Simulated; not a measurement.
Input, command and steps of a relaxation.

```yaml
crystal:
  lattice:
    - [0.0, -7.2420009765, 0.0]
    - [7.2420009765, 0.0, 0.0]
    - [-3.6210004882, 3.6210004882, 5.282437799]
  atoms:
    - { symbol: Zr, position: [0.5, 0.5, 0.0] }
    - { symbol: Zr, position: [1.0, 0.5, 0.0] }
    - { symbol: Zr, position: [0.5, 0.0, 0.0] }
    - { symbol: Zr, position: [1.0, 0.0, 0.0] }
    - { symbol: Zr, position: [0.5, 0.5, 0.5] }
    - { symbol: Zr, position: [0.0, 0.5, 0.5] }
    - { symbol: Zr, position: [0.5, 0.0, 0.5] }
    - { symbol: Zr, position: [0.0, 0.0, 0.5] }
    - { symbol: O, position: [0.4035946913, 0.6535946913, 0.3071893825] }
    - { symbol: O, position: [0.9035946913, 0.6535946913, 0.3071893825] }
    - { symbol: O, position: [0.4035946913, 0.1535946913, 0.3071893825] }
    - { symbol: O, position: [0.9035946913, 0.1535946913, 0.3071893825] }
    - { symbol: O, position: [0.6535946913, 0.4035946913, 0.8071893825] }
    - { symbol: O, position: [0.1535946913, 0.4035946913, 0.8071893825] }
    - { symbol: O, position: [0.6535946913, 0.9035946913, 0.8071893825] }
    - { symbol: O, position: [0.1535946913, 0.9035946913, 0.8071893825] }
    - { symbol: O, position: [0.8464053087, 0.5964053087, 0.6928106175] }
    - { symbol: O, position: [0.3464053087, 0.5964053087, 0.6928106175] }
    - { symbol: O, position: [0.8464053087, 0.0964053087, 0.6928106175] }
    - { symbol: O, position: [0.3464053087, 0.0964053087, 0.6928106175] }
    - { symbol: O, position: [0.0964053087, 0.3464053087, 0.1928106175] }
    - { symbol: O, position: [0.5964053087, 0.3464053087, 0.1928106175] }
    - { symbol: O, position: [0.0964053087, 0.8464053087, 0.1928106175] }
    - { symbol: O, position: [0.5964053087, 0.8464053087, 0.1928106175] }
    - { symbol: Cu, position: [0.2483830994, 0.2586645084, 0.5240596011], spin: 1.0 }
basis:
  ecutwfc: 420
  xc_grid: 2
kpoints:
  mp_grid: { grid: [2, 2, 2], shift: [0.0, 0.0, 0.0] }
hamiltonian:
  xc: pbe
scf:
  occupations: { method: gaussian, width: 0.02 }
output:
  forces: true
  stress: false
  eigenvalues: true
  populations: true
  write_density: true
  write_potential: true
  elf: true
  volumetric_format: npy
magnetization:
  spin_polarized: true
relax:
  adjacent_minimum: "off"
  f_tol: 0.02
  max_steps: 60
```

```bash
dft run input.yaml --threads 4 --pin off --max-ram 8192MiB --backend cpu --events-out ev --progress --plain --runs-dir out
```

Method: DFT PBE, scalar-relativistic, plane waves, PAW.

The cell holds a point defect: Cu interstitial, neutral.

Of 29 frames 8 are shown, positions in Å and forces in eV/Å; the SCF threshold varies from step to step. The mark taken_back stands on steps that the optimiser undid.

```xyz
25
Lattice="0.0000 -7.2420 0.0000 7.2420 0.0000 0.0000 -3.6210 3.6210 5.2824" Properties=species:S:1:pos:R:3:forces:R:3 pbc="T T T" step=1 free_energy_over_end_meV_per_atom=57.02
Zr    3.6210   -3.6210    0.0000    0.0363   -0.1768    2.3591
Zr    3.6210   -7.2420    0.0000   -0.0174    0.0950    0.0632
Zr    0.0000   -3.6210    0.0000   -0.0237    0.0645    0.1228
Zr    0.0000   -7.2420    0.0000    0.0274   -0.0949   -1.1882
Zr    1.8105   -1.8105    2.6412    1.2265   -1.3862   -0.1696
Zr    1.8105    1.8105    2.6412    1.8695    1.7246   -0.2034
Zr   -1.8105   -1.8105    2.6412   -1.2895   -1.5303   -0.1857
Zr   -1.8105    1.8105    2.6412   -2.0151    1.9493   -0.2240
O     3.6210   -1.8105    1.6227   -0.0018    0.1582   -0.0465
O     3.6210   -5.4315    1.6227    0.0023   -0.2016   -0.1049
O     0.0000   -1.8105    1.6227    0.0088   -0.4470   -0.2821
O     0.0000   -5.4315    1.6227   -0.0037    0.6885   -0.5282
O     0.0000   -1.8105    4.2639    0.0002   -0.3965    0.0568
O     0.0000    1.8105    4.2639    0.0011    0.4826    0.1383
O     3.6210   -1.8105    4.2639    0.0033    0.2272   -0.0300
O     3.6210    1.8105    4.2639    0.0025   -0.2295   -0.0463
O     1.8105   -3.6210    3.6597   -0.1506    0.0352    0.0732
O     1.8105    0.0000    3.6597    0.7942   -0.0977    0.5041
O    -1.8105   -3.6210    3.6597    0.1587    0.0307    0.0762
O    -1.8105    0.0000    3.6597   -0.9275   -0.0920    0.5822
O     1.8105    0.0000    1.0185    0.2883   -0.0101   -0.0493
O     1.8105   -3.6210    1.0185   -0.2538   -0.0042    0.0529
O     5.4315    0.0000    1.0185   -0.2895   -0.0094   -0.0439
O     5.4315   -3.6210    1.0185    0.2533   -0.0041    0.0573
Cu   -0.0244    0.0988    2.7683    0.3003   -0.7756   -0.9838
25
Lattice="0.0000 -7.2420 0.0000 7.2420 0.0000 0.0000 -3.6210 3.6210 5.2824" Properties=species:S:1:pos:R:3:forces:R:3 pbc="T T T" step=5 free_energy_over_end_meV_per_atom=31.20 taken_back
Zr    3.6021   -3.5326    0.0300    0.0530   -0.3466    0.6121
Zr    3.6149   -7.1526    0.0104    0.0087   -0.0817   -0.0621
Zr   -0.0204   -3.5409    0.0045    0.0596   -0.1710   -0.1383
Zr   -0.0085   -7.1546   -0.0679    0.0225   -0.2140   -0.3243
Zr    1.8383   -1.7747    2.6608    0.0400   -0.1887   -0.1298
Zr    1.8608    1.9334    2.6700    0.3013    0.2048   -0.0670
Zr   -1.8627   -1.7732    2.6658    0.0392   -0.2001   -0.1662
Zr   -1.8807    1.9268    2.6735   -0.2487    0.2726   -0.1520
O     3.6125   -1.9186    1.6259    0.0162    0.3039   -0.0960
O     3.6142   -5.5342    1.6165   -0.0214   -0.1835    0.1603
O    -0.0100   -2.2037    1.5942    0.0171    0.7311    0.7398
O    -0.0108   -5.4021    1.6399    0.0296   -0.2287    0.1766
O     0.0117   -1.7472    4.2854    0.0273    0.1275   -0.0862
O     0.0126    1.8592    4.2862    0.0142   -0.1427   -0.2310
O     3.6427   -1.8176    4.2389   -0.0301    0.4045   -0.2053
O     3.6353    1.9403    4.2232   -0.0367   -0.1027    0.0345
O     1.8027   -3.5585    3.6978   -0.1362   -0.1307    0.2304
O     2.0411    0.0758    3.7186   -0.5847   -0.1140   -0.4577
O    -1.7813   -3.5612    3.6903    0.1038   -0.1049    0.2050
O    -1.9937    0.0785    3.7235    0.4932   -0.1347   -0.3448
O     1.8128   -0.0913    1.0057   -0.2919   -0.1435    0.0277
O     1.8566   -3.7675    1.0433    0.0891    0.0561   -0.0771
O     5.4200   -0.0907    1.0136    0.2943   -0.1219    0.0499
O     5.3632   -3.7627    1.0386   -0.1266    0.0229   -0.1018
Cu    0.0122   -0.0252    2.5041   -0.1328    0.4860    0.4032
25
Lattice="0.0000 -7.2420 0.0000 7.2420 0.0000 0.0000 -3.6210 3.6210 5.2824" Properties=species:S:1:pos:R:3:forces:R:3 pbc="T T T" step=9 free_energy_over_end_meV_per_atom=20.86
Zr    3.6207   -3.5876    0.1066    0.0313    0.0152   -0.0003
Zr    3.6217   -7.2246   -0.0011    0.0048    0.0194   -0.0125
Zr    0.0013   -3.5420   -0.0252   -0.0192    0.0072   -0.0080
Zr    0.0004   -7.1438   -0.0365   -0.0108    0.0167    0.0359
Zr    1.8130   -1.7602    2.6243    0.0049   -0.0497    0.0119
Zr    1.8888    1.9724    2.6674   -0.0926   -0.0089    0.0305
Zr   -1.8124   -1.7565    2.6322    0.0028   -0.0474   -0.0032
Zr   -1.8861    1.9643    2.6629    0.0548    0.0412    0.0079
O     3.6249   -1.8918    1.6027   -0.0178   -0.0480    0.0117
O     3.6181   -5.5262    1.6082    0.0229   -0.0125   -0.0285
O    -0.0033   -2.1618    1.6181    0.0099   -0.0798   -0.0038
O     0.0066   -5.4654    1.6483   -0.0480    0.1147   -0.1449
O    -0.0035   -1.7725    4.3071   -0.0200   -0.0009   -0.0351
O     0.0004    1.8031    4.2580   -0.0251    0.1915    0.1409
O     3.6166   -1.7690    4.2346    0.0013   -0.0191    0.0324
O     3.6150    1.9061    4.2224    0.0109    0.0481    0.0279
O     1.7987   -3.5547    3.7001   -0.0127    0.0065   -0.0048
O     1.9069    0.0811    3.6501    0.1119   -0.0249    0.0882
O    -1.8022   -3.5579    3.6947    0.0046   -0.0290   -0.0118
O    -1.9287    0.0805    3.6625    0.0109    0.0147    0.0324
O     1.8092   -0.1544    0.9738    0.0373   -0.0149   -0.0449
O     1.8347   -3.7452    1.0374    0.0358   -0.0255    0.0117
O     5.4340   -0.1401    0.9823   -0.0580   -0.0082   -0.0483
O     5.4081   -3.7567    1.0304   -0.0373   -0.0461    0.0080
Cu    0.0025    0.1077    2.7316   -0.0027   -0.0602   -0.0933
25
Lattice="0.0000 -7.2420 0.0000 7.2420 0.0000 0.0000 -3.6210 3.6210 5.2824" Properties=species:S:1:pos:R:3:forces:R:3 pbc="T T T" step=13 free_energy_over_end_meV_per_atom=20.21
Zr    3.6090   -3.5360    0.0736   -0.0011    0.0433   -0.0160
Zr    3.6204   -7.1765    0.0173    0.0068   -0.0155    0.0001
Zr   -0.0078   -3.5364    0.0007    0.0092   -0.0030    0.0288
Zr   -0.0020   -7.1152   -0.0602   -0.0059    0.0009   -0.0128
Zr    1.8157   -1.7562    2.6106    0.0089    0.0025    0.0113
Zr    1.8714    2.0030    2.7024   -0.0032    0.0021    0.0124
Zr   -1.8236   -1.7321    2.6575   -0.0144    0.0146    0.0109
Zr   -1.8873    1.9795    2.6582   -0.0033    0.0183   -0.0107
O     3.6323   -1.9437    1.6125    0.0232    0.0319    0.0066
O     3.5997   -5.5925    1.6486    0.0021   -0.0051    0.0049
O    -0.0211   -2.2473    1.6892   -0.0157    0.0324   -0.0117
O     0.0098   -5.4661    1.6239   -0.0122    0.0319   -0.0493
O    -0.0249   -1.7506    4.3192   -0.0186   -0.0212   -0.0250
O     0.0355    1.8695    4.2527   -0.0004   -0.0166    0.0054
O     3.6494   -1.7264    4.2193    0.0028   -0.0053    0.0018
O     3.6040    1.9065    4.2512   -0.0096   -0.0153    0.0144
O     1.8360   -3.5157    3.7207   -0.0103   -0.0053    0.0232
O     1.8836    0.0885    3.6356   -0.0093   -0.0288   -0.0093
O    -1.8345   -3.5472    3.6798   -0.0037   -0.0147    0.0121
O    -1.8599    0.1173    3.6825    0.0070   -0.0258   -0.0111
O     1.8002   -0.2464    0.9317    0.0124    0.0134   -0.0255
O     1.8437   -3.7642    1.0408    0.0109    0.0145   -0.0067
O     5.4347   -0.1812    0.9800    0.0096    0.0264   -0.0045
O     5.3886   -3.8239    0.9863   -0.0029   -0.0078   -0.0067
Cu    0.0129    0.0982    2.6589    0.0178   -0.0679    0.0572
25
Lattice="0.0000 -7.2420 0.0000 7.2420 0.0000 0.0000 -3.6210 3.6210 5.2824" Properties=species:S:1:pos:R:3:forces:R:3 pbc="T T T" step=17 free_energy_over_end_meV_per_atom=19.81
Zr    3.6053   -3.5156    0.0496    0.0012   -0.0122    0.0194
Zr    3.6364   -7.1751    0.0387    0.0179    0.0061   -0.0535
Zr   -0.0001   -3.5382    0.0232   -0.0064    0.0169   -0.0108
Zr    0.0057   -7.1021   -0.0768   -0.0206    0.0009   -0.0400
Zr    1.8348   -1.7726    2.5690    0.0050   -0.0574    0.0154
Zr    1.8659    2.0221    2.7418   -0.0047    0.0484    0.0545
Zr   -1.8207   -1.7062    2.7019    0.0165   -0.0032    0.0358
Zr   -1.8851    1.9605    2.6138   -0.0011    0.0206    0.0178
O     3.6714   -1.9295    1.5910   -0.0083    0.0262    0.0189
O     3.5724   -5.6261    1.6760   -0.0098   -0.0124    0.0128
O    -0.0473   -2.2721    1.7170   -0.0107    0.0090    0.0202
O     0.0408   -5.4643    1.6062   -0.0174   -0.0427    0.0169
O    -0.1089   -1.7586    4.3478   -0.0164    0.0094   -0.0154
O     0.0735    1.8903    4.2411    0.0149   -0.0003   -0.0131
O     3.6745   -1.7070    4.2039    0.0224    0.0046   -0.0003
O     3.5505    1.8976    4.2806   -0.0143   -0.0132    0.0027
O     1.8342   -3.4798    3.7566   -0.0001   -0.0099   -0.0074
O     1.8613    0.0684    3.6017    0.0219   -0.0197   -0.0073
O    -1.8858   -3.5702    3.6336   -0.0009   -0.0027   -0.0060
O    -1.8344    0.1510    3.7202   -0.0152   -0.0058   -0.0015
O     1.7978   -0.3096    0.8821    0.0041   -0.0144    0.0006
O     1.8629   -3.7186    1.0827   -0.0061    0.0064   -0.0014
O     5.4511   -0.1206    1.0231   -0.0028   -0.0046    0.0092
O     5.3830   -3.8944    0.9277    0.0116   -0.0072   -0.0262
Cu    0.0465    0.0755    2.6400    0.0189    0.0570   -0.0412
25
Lattice="0.0000 -7.2420 0.0000 7.2420 0.0000 0.0000 -3.6210 3.6210 5.2824" Properties=species:S:1:pos:R:3:forces:R:3 pbc="T T T" step=21 free_energy_over_end_meV_per_atom=16.44
Zr    3.6047   -3.4701   -0.0203    0.0889   -0.1613   -0.0331
Zr    3.6960   -7.1759    0.0999    0.0009    0.1779    0.2018
Zr    0.0329   -3.5207    0.0707    0.0734   -0.0091    0.0054
Zr    0.0297   -7.0398   -0.1372    0.0776   -0.0306   -0.0572
Zr    1.9176   -1.8001    2.4802    0.1836   -0.0041    0.0417
Zr    1.8759    2.0815    2.8369    0.2114   -0.1457   -0.2480
Zr   -1.7859   -1.6278    2.8004    0.0588    0.0742   -0.1653
Zr   -1.8283    1.9384    2.5177    0.0991   -0.1852   -0.1429
O     3.7748   -1.9024    1.5188   -0.0383    0.0339   -0.0356
O     3.5511   -5.7560    1.7918    0.0274   -0.0297    0.0818
O    -0.0686   -2.3921    1.8474    0.0493   -0.0098   -0.0535
O     0.1288   -5.4680    1.5375    0.0289    0.0955    0.0085
O    -0.3810   -1.7852    4.4877   -0.0476   -0.1549    0.0870
O     0.1251    1.9432    4.1816   -0.1624    0.1071   -0.0784
O     3.7080   -1.6398    4.1466   -0.1205   -0.0111    0.0021
O     3.3371    1.9053    4.4379   -0.1239    0.0305    0.0834
O     1.8072   -3.3683    3.8371   -0.0520    0.0185    0.0470
O     1.8404    0.0335    3.5154   -0.1011    0.0502    0.0596
O    -2.0912   -3.6099    3.4887   -0.0946    0.1031    0.0455
O    -1.8643    0.2645    3.8210   -0.1676    0.0862    0.1698
O     1.7895   -0.4673    0.7517   -0.0227   -0.0158    0.0785
O     1.9411   -3.6720    1.1684   -0.0210    0.0183   -0.0499
O     5.5168   -0.0540    1.1088    0.0618   -0.0718    0.0178
O     5.3739   -4.0693    0.7646   -0.0193    0.0350    0.0433
Cu    0.1545    0.0570    2.5395    0.0098   -0.0012   -0.1092
25
Lattice="0.0000 -7.2420 0.0000 7.2420 0.0000 0.0000 -3.6210 3.6210 5.2824" Properties=species:S:1:pos:R:3:forces:R:3 pbc="T T T" step=25 free_energy_over_end_meV_per_atom=2.82 taken_back
Zr    3.6568   -3.4818   -0.2195    0.0145    0.2986    0.1076
Zr    3.7612   -7.1797    0.1501    0.0068   -0.0675    0.0249
Zr    0.1013   -3.4900    0.2202    0.0476   -0.0907   -0.1152
Zr    0.0693   -7.0226   -0.2476   -0.1080    0.0049   -0.5089
Zr    2.1373   -1.8306    2.4664   -0.0420    0.0693    0.1302
Zr    1.9407    2.0772    2.8386   -0.3406   -0.3943   -0.0200
Zr   -1.8019   -1.5788    2.8833   -0.1625   -0.1237   -0.1155
Zr   -1.6534    1.8544    2.4911   -0.1119    0.2078    0.1080
O     3.8948   -1.8206    1.3875    0.0803    0.0451    0.0454
O     3.5792   -5.9235    1.9330    0.1397   -0.0804   -0.0930
O    -0.0065   -2.2983    1.9561   -0.0092   -0.0713   -0.0046
O     0.2749   -5.4363    1.4349   -0.0703    0.0999   -0.2941
O    -0.5646   -1.8271    4.6178   -0.0182   -0.0016   -0.0551
O    -0.0068    2.0538    4.0384   -0.0186    0.0575    0.2261
O     3.6099   -1.5680    4.0675    0.0468   -0.0422   -0.0964
O     3.0874    1.8916    4.6078    0.0503   -0.0519    0.1169
O     1.7798   -3.3316    3.8753   -0.0675    0.1901    0.0959
O     1.6139    0.0147    3.4993    0.0910   -0.1991    0.0065
O    -2.2940   -3.6380    3.3823   -0.0124    0.0853    0.0437
O    -2.0266    0.3362    4.0016    0.0996   -0.0600   -0.1379
O     1.7616   -0.5208    0.7529    0.0287    0.0126    0.0266
O     2.0958   -3.6388    1.2855   -0.0661    0.0809   -0.1778
O     5.6088    0.0376    1.1819    0.1631    0.0172    0.1137
O     5.3864   -4.1276    0.7592   -0.0270   -0.0086   -0.0312
Cu    0.1803   -0.1462    2.2290    0.2859    0.0222    0.6042
25
Lattice="0.0000 -7.2420 0.0000 7.2420 0.0000 0.0000 -3.6210 3.6210 5.2824" Properties=species:S:1:pos:R:3:forces:R:3 pbc="T T T" step=29 free_energy_over_end_meV_per_atom=0.00
Zr    3.6479   -3.4670   -0.1961   -0.0020    0.0000    0.0061
Zr    3.7653   -7.1685    0.1642   -0.0011   -0.0001    0.0007
Zr    0.0958   -3.5079    0.1833    0.0006    0.0005    0.0010
Zr    0.0618   -7.0323   -0.2577    0.0000    0.0007   -0.0074
Zr    2.1169   -1.8372    2.4670    0.0037   -0.0037   -0.0025
Zr    1.9138    2.0549    2.8339    0.0013    0.0030   -0.0010
Zr   -1.7869   -1.5889    2.8585   -0.0053   -0.0070    0.0022
Zr   -1.6651    1.8736    2.4950   -0.0019    0.0037    0.0018
O     3.8878   -1.8166    1.3954   -0.0004    0.0011   -0.0001
O     3.5829   -5.9124    1.9253    0.0025   -0.0001   -0.0013
O    -0.0106   -2.3235    1.9385    0.0004    0.0017    0.0003
O     0.2556   -5.4231    1.4143   -0.0014    0.0018   -0.0022
O    -0.5561   -1.8257    4.6086    0.0003    0.0001    0.0003
O    -0.0089    2.0540    4.0637   -0.0003    0.0031    0.0005
O     3.6176   -1.5898    4.0494    0.0000   -0.0004    0.0005
O     3.0974    1.8903    4.5972    0.0004   -0.0023   -0.0015
O     1.7662   -3.3356    3.8773   -0.0007    0.0008    0.0012
O     1.6625    0.0043    3.5259    0.0037    0.0002    0.0047
O    -2.2823   -3.6344    3.3889    0.0009    0.0004    0.0013
O    -2.0223    0.3222    3.9682   -0.0011    0.0006   -0.0022
O     1.7547   -0.4990    0.7729    0.0008    0.0001   -0.0006
O     2.0801   -3.6362    1.2603   -0.0003   -0.0005   -0.0003
O     5.6304    0.0272    1.1947    0.0002    0.0014    0.0010
O     5.3727   -4.1242    0.7603    0.0013   -0.0025    0.0008
Cu    0.2085   -0.0993    2.3037   -0.0016   -0.0027   -0.0029
```

The run took 3.7 min on 4 threads of AMD EPYC 9R45 96-Core Processor (Zen 5), on a shared host, peak memory 2.3 GiB.

The state reached may not be the lowest one.